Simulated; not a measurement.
Suppose TaAl3 takes space group Im-3m (No. 229), with Ta on 2a; Al on 6b.

All numbers below come from DFT PBE, scalar-relativistic, plane waves, PAW. Cutoff 420 eV, Γ-centred mesh, Gaussian smearing, no spin polarisation.

Energies over the elements count from the elements' standard structures at the same level, with no fitted energy shifts.

Q: Which cell and coordinates does it relax to?

A:

Space group Im-3m (No. 229). a = 5.440 Å, b = 5.440 Å, c = 5.440 Å, α = 90.00°, β = 90.00°, γ = 90.00°
```tsv
atom	site	symmetry	x	y	z
Ta	2a	m-3m	0.0000	0.0000	0.0000
Al	6b	4/mm.m	0.5000	0.0000	0.0000
```

Around Ta lie 6 Al at 2.72 Å; around Al lie 2 Ta at 2.72 Å and 4 Al at 2.72 Å.

Q: And its energy and gap?

A: The energy over the elements is +0.75 eV/atom and the gap on the 12×12×12 mesh of the 4-atom cell is 0 eV (a metal). The separate elements lie lower, so it is unstable against them.

The last run used Gaussian smearing of 0.10 eV. These runs have no spin–orbit coupling, which can matter for Ta. A structure relaxed within its symmetry needn't be a true minimum. Another cell of TaAl3 relaxed alike, in I4/mmm (a measured cell (COD)), lies 1.06 eV/atom lower, so this cell isn't the stable form at this level.

Wall times with 4 atoms in the input, where recorded: PBE single point, 0.81 s; PBE cell relaxation (3 runs), 3.2 to 62 s each. They ran on one thread of Intel Xeon at 2.7 GHz. This isn't a like-for-like benchmark. The hosts were shared, and the program was a development build.
